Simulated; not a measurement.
# CaP2Rh2: varying the input, part 2 of 2

Aim: change settings of a sound input for CaP2Rh2 at random, sound and unsound, see how each run ends, and step back from each failure until it runs.

DFT PBE, scalar-relativistic, plane waves, PAW for the reference; the trials change it, as their inputs show.

These settings were drawn at random to show what each does; none of the numbers is a converged property of the crystal.

The input of step 2, to which the differences refer:

```yaml
crystal:
  lattice:
    - [-2.007776695, 2.007776695, 4.8337190747]
    - [2.007776695, -2.007776695, 4.8337190747]
    - [2.007776695, 2.007776695, -4.8337190747]
  atoms:
    - { symbol: Ca, position: [0.0, 0.0, 0.0] }
    - { symbol: P, position: [0.61553446, 0.61553446, 0.0] }
    - { symbol: P, position: [0.38446554, 0.38446554, 0.0] }
    - { symbol: Rh, position: [0.75, 0.25, 0.5] }
    - { symbol: Rh, position: [0.25, 0.75, 0.5] }
basis:
  ecutwfc: 420
kpoints:
  mp_grid: { grid: [6, 6, 6] }
hamiltonian:
  xc: pbe
scf:
  occupations: { method: gaussian, width: 0.1 }
output:
  forces: true
  stress: true
  eigenvalues: true
```

## 6. Trial 4

input.yaml: that of step 2 with these lines changed.

```diff
@@ -13,2 +13,3 @@
   ecutwfc: 420
+  ecutrho_ratio: 2
 kpoints:
@@ -19,2 +20,3 @@
   occupations: { method: gaussian, width: 0.1 }
+  max_iter: 84
 output:
```

Command:

```sh
$ dft run input.yaml --threads 1 --pin off --max-ram 1331MiB --backend cpu --events-out ev --progress --plain --runs-dir out
```

The program printed, cut to the lines that bear on the results:

```text
Warning: basis.ecutrho_ratio = 2 (ecutrho = 840 eV) is below the records' recommended 1680 eV
settings of this run that can trade accuracy for cost: basis.ecutrho_ratio < 4. Do not mix this run's numbers with those of runs without the same settings; the input reference describes each key
Warning: RAYON_NUM_THREADS=1 ignored (pool sized by the plan → 1); use --threads N
[...]
Pseudopotentials: kind: paw
Pseudopotential: Ca, paw, valence charge 10, recommended cutoff 420 eV (normal), Ca.paw
Pseudopotential: P, paw, valence charge 5, recommended cutoff 420 eV (normal), P.paw
Pseudopotential: Rh, paw, valence charge 17, recommended cutoff 420 eV (normal), Rh.paw
Functional definition: PBE
[...]
Crystal: 5 atoms, lattice volume = 77.942 Å³
Basis set: ecut = 420 eV, 1509 PW (Γ), exchange–correlation on 64×64×64 points (8 copies of the dense FFT grid, shifted against one another)
[...]
SCF converged after 7 iterations
Free energy (F): -16138.882021 eV
[...]
E sigma→0 (E₀):  -16138.871483 eV
Entropy (-TS):   -0.021075 eV (-4.215 meV/atom)
Fermi energy:    15.227768 eV
[...]
--- Forces (eV/Å), atoms counted from 1 ---
  atom   1  Ca    -0.00000000     0.00000000     0.00000000
  atom   2  P      0.00000000     0.00000000    -0.02506253
  atom   3  P      0.00000000     0.00000000     0.02506253
  atom   4  Rh     0.00000000     0.00000000     0.00000000
  atom   5  Rh     0.00000000    -0.00000000     0.00000000
[...]
--- Stress (GPa, compression-positive) ---
        2.591891       0.000000       0.000000
        0.000000       2.591891      -0.000000
        0.000000       0.000000       2.384494
  P = ⅓ Tr σ = 2.5228 GPa (25.228 kbar)
--- Band table (eV; the first three rows and the last of 30) ---
[...]
settings of this run that can trade accuracy for cost: basis.ecutrho_ratio < 4. Do not mix this run's numbers with those of runs without the same settings; the input reference describes each key
```

Wall time 18 s (1 thread of an x86-64 CPU, shared host); peak memory 0.39 GiB.

The run converges in 7 SCF iterations on 30 irreducible k-points: energy 0.27 meV per atom below the reference, pressure 2.52 GPa, largest force 0.025 eV/Å, no gap on the mesh. It warns that the density cutoff lies under the recommended one.

## 7. Trial 5

input.yaml: that of step 2 with these lines changed.

```diff
@@ -11,2 +11,3 @@
     - { symbol: Rh, position: [0.25, 0.75, 0.5] }
+total_charge: 0.25
 basis:
@@ -14,7 +15,10 @@
 kpoints:
-  mp_grid: { grid: [6, 6, 6] }
+  mp_grid: { grid: [7, 1, 2] }
 hamiltonian:
   xc: pbe
+  hubbard: { sites: [{ species: Rh, l: d, u_eff: 5.0 }] }
+  dispersion: ts
 scf:
   occupations: { method: gaussian, width: 0.1 }
+  max_iter: 89
 output:
```

Command:

```sh
$ dft run input.yaml --threads 1 --pin off --max-ram 1331MiB --backend cpu --events-out ev --progress --plain --runs-dir out
```

The program printed:

```text
Error: YAML parse error: error: line 20 column 15: hamiltonian.dispersion: `ts` is not `none`, `rvv10`, `d3bj`, `d3bjatm`, `d4` or a map `{method: …, s8: …, a1: …, a2_bohr: …}` (numbers without units, a2 in bohr) or `{method: …, functional: …}`
  --> <input>:20:15
   |
18 |   xc: pbe
19 |   hubbard: { sites: [{ species: Rh, l: d, u_eff: 5.0 }] }
20 |   dispersion: ts
   |               ^ hamiltonian.dispersion: `ts` is not `none`, `rvv10`, `d3bj`, `d3bjatm`, `d4` or a map `{method: …, s8: …, a1: …, a2_bohr: …}` (numbers without units, a2 in bohr) or `{method: …, functional: …}`
21 | scf:
22 |   occupations: { method: gaussian, width: 0.1 }
   |
```

Run time: 0.06 s. Hardware: 1 thread, shared host; peak memory 0.04 GiB.

The program refuses the input.

## 8. Trial 5, with the dispersion correction set back

input.yaml: that of step 7 with these lines changed.

```diff
@@ -19,3 +19,2 @@
   hubbard: { sites: [{ species: Rh, l: d, u_eff: 5.0 }] }
-  dispersion: ts
 scf:
```

Command:

```sh
$ dft run input.yaml --threads 1 --pin off --max-ram 1331MiB --backend cpu --events-out ev --progress --plain --runs-dir out
```

The program printed, cut to the lines that bear on the results:

```text
Warning: crystal.symmetry: narrowed to the stabiliser of the k-point mesh — unitary ops 16 → 2; excluded 14 operations that carry a point of the 7×1×2 mesh (shift [0, 0, 0]) off the mesh (the run samples exactly the mesh kpoints.mp_grid names, as under crystal.symmetry.detect: false, and [...]
Warning: RAYON_NUM_THREADS=1 ignored (pool sized by the plan → 1); use --threads N
Ca: projections on atomic orbitals take those of the free atom [Ne] 3s2 3p6 4s2, of charge +0.00 (hamiltonian.pseudopotentials.projection_atoms); the dataset's partial waves leave at most 2.9e-7 of an orbital's norm unspanned inside its sphere
P: projections on atomic orbitals take those of the free atom [Ne] 3s2 3p3, of charge +0.00 (hamiltonian.pseudopotentials.projection_atoms); the dataset's partial waves leave at most 1.0e-7 of an orbital's norm unspanned inside its sphere
[...]
Symmetry: 2 space group operations
k-points: 8 of 14
[...]
SCF iter   1: F=—  HF=-16139.503500 eV  |F-HF|=—  |Δ(HF+E_count)|=         —  Δρ=1.19e-1  dr2=1.99e1  ethr=3.10e-3  ⟨swp⟩=7.6  Hψ=1281  notcnv=0
[...]
SCF iter  10: F=-16136.430187 eV  HF=-16136.430187 eV  |F-HF|=3.57e-8  |Δ(HF+E_count)|=   2.95e-8  Δρ=8.49e-6  dr2=5.48e-8  ethr=1.86e-10  ⟨swp⟩=13.4  Hψ=1288  notcnv=0
[...]
SCF converged after 10 iterations
Free energy (F): -16136.430187 eV
[...]
E sigma→0 (E₀):  -16136.419557 eV
Entropy (-TS):   -0.021261 eV (-4.252 meV/atom)
Fermi energy:    14.555626 eV
[...]
--- Forces (eV/Å), atoms counted from 1 ---
  atom   1  Ca     0.00000000     0.00000000     0.00000000
  atom   2  P      0.27206950     0.05877592     0.97169023
  atom   3  P     -0.27206950    -0.05877592    -0.97169023
  atom   4  Rh     0.51833785     0.38296666    -0.04707669
  atom   5  Rh    -0.51833785    -0.38296666     0.04707669
[...]
--- Stress (GPa, compression-positive) ---
        1.376949       1.046506       5.532843
        1.046503       4.576226      -3.800612
        5.532848      -3.800616       4.598083
  P = ⅓ Tr σ = 3.5171 GPa (35.171 kbar)
--- Band table (eV; the first three rows and the last of 8) ---
[...]
Occupation matrices written to <dir>
```

Run time: 11 s. Hardware: 1 thread of an x86-64 CPU, shared host; peak memory 0.39 GiB.

The run converges in 10 SCF iterations on 8 irreducible k-points: pressure 3.52 GPa (with the neutralising background of the charged cell), largest force 1.011 eV/Å, no gap on the mesh. It warns that the count of filled bands differs between k-points; that the mesh lowers the symmetry. Under a U the state reached may not be the lowest.

## 9. Trial 6

input.yaml: that of step 2 with these lines changed.

```diff
@@ -12,3 +12,3 @@
 basis:
-  ecutwfc: 420
+  ecutwfc: 300
 kpoints:
```

Command:

```sh
$ dft run input.yaml --threads 1 --pin off --max-ram 1331MiB --backend cpu --events-out ev --progress --plain --runs-dir out
```

The program printed, cut to the lines that bear on the results:

```text
Warning: basis.ecutwfc = 300 eV is below the records' recommended 420 eV, and the density's cutoff is lower with it unless basis.ecutrho_ratio is high enough to keep the records' density cutoff: compare with a run at a higher cutoff
Warning: RAYON_NUM_THREADS=1 ignored (pool sized by the plan → 1); use --threads N
[...]
Pseudopotentials: kind: paw
Pseudopotential: Ca, paw, valence charge 10, recommended cutoff 420 eV (normal), Ca.paw
Pseudopotential: P, paw, valence charge 5, recommended cutoff 420 eV (normal), P.paw
Pseudopotential: Rh, paw, valence charge 17, recommended cutoff 420 eV (normal), Rh.paw
Functional definition: PBE
[...]
Crystal: 5 atoms, lattice volume = 77.942 Å³
Basis set: ecut = 300 eV, 901 PW (Γ), exchange–correlation on 64×64×64 points (8 copies of the dense FFT grid, shifted against one another)
Bands: 33, of which v1, the nominal top of the filled ones, is band 27 counted from 1 (26 counted from 0)
Symmetry: 16 space group operations
Space group: I4/mmm (ITA 139), of the structure as read, at distance tolerance 4.3e-5 Å
k-points: 30 of 216
[...]
SCF iter   1: F=—  HF=-16138.433406 eV  |F-HF|=—  |Δ(HF+E_count)|=         —  Δρ=7.65e-3  dr2=1.27e-2  ethr=1.77e-3  ⟨swp⟩=7.6  Hψ=4600  notcnv=0
[...]
SCF iter   7: F=-16138.432734 eV  HF=-16138.432734 eV  |F-HF|=5.61e-9  |Δ(HF+E_count)|=   6.34e-8  Δρ=6.17e-6  dr2=3.79e-8  ethr=1.85e-10  ⟨swp⟩=9.4  Hψ=4388  notcnv=0
[...]
SCF converged after 7 iterations
Free energy (F): -16138.432734 eV
[...]
E sigma→0 (E₀):  -16138.422459 eV
Entropy (-TS):   -0.020550 eV (-4.110 meV/atom)
Fermi energy:    15.225048 eV
[...]
--- Forces (eV/Å), atoms counted from 1 ---
  atom   1  Ca    -0.00000000     0.00000000     0.00000000
  atom   2  P      0.00000000     0.00000000    -0.06995040
  atom   3  P     -0.00000000     0.00000000     0.06995040
  atom   4  Rh     0.00000000    -0.00000000     0.00000000
  atom   5  Rh    -0.00000000    -0.00000000     0.00000000
[...]
--- Stress (GPa, compression-positive) ---
        2.860485       0.000000       0.000000
        0.000000       2.860485       0.000000
        0.000000      -0.000000       2.694926
  P = ⅓ Tr σ = 2.8053 GPa (28.053 kbar)
--- Band table (eV; the first three rows and the last of 30) ---
[...]
```

It took 8.1 s on 1 thread of an x86-64 CPU, shared host; peak memory 0.37 GiB.

The run converges in 7 SCF iterations on 30 irreducible k-points: energy 89.5 meV per atom above the reference, pressure 2.81 GPa, largest force 0.070 eV/Å, no gap on the mesh. It warns that the cutoff lies under the recommended one.

## 10. Results

What follows sums up all 2 parts.

```
trial                                                                         keys drawn  first outcome                   set back  last run, energy against the reference (per atom)  its CPU time
    1                                  the SCF limits, the spin settings, the functional      converged                       none                                                n/a         9.8 s
    2  the structure, the wavefunction cutoff, the k-points, the mixing, the occupations      converged                       none                                           79.4 meV         3.4 s
    3                                                    the k-points, the spin settings      converged                       none                                          -54.5 meV         7.2 s
    4                                                                 the density cutoff      converged                       none                                          -0.27 meV          12 s
    5              the Hubbard term, the charge, the dispersion correction, the k-points        refused  the dispersion correction                                                n/a         8.5 s
    6                                                            the wavefunction cutoff      converged                       none                                           89.5 meV         5.8 s
```

Of the 6 drawn inputs in this table 5 converged at once. Energies (at zero smearing) are compared only where functional, U, dispersion, potentials, charge, fields and number of atoms are the reference's. Settings here are deliberately varied, not converged.
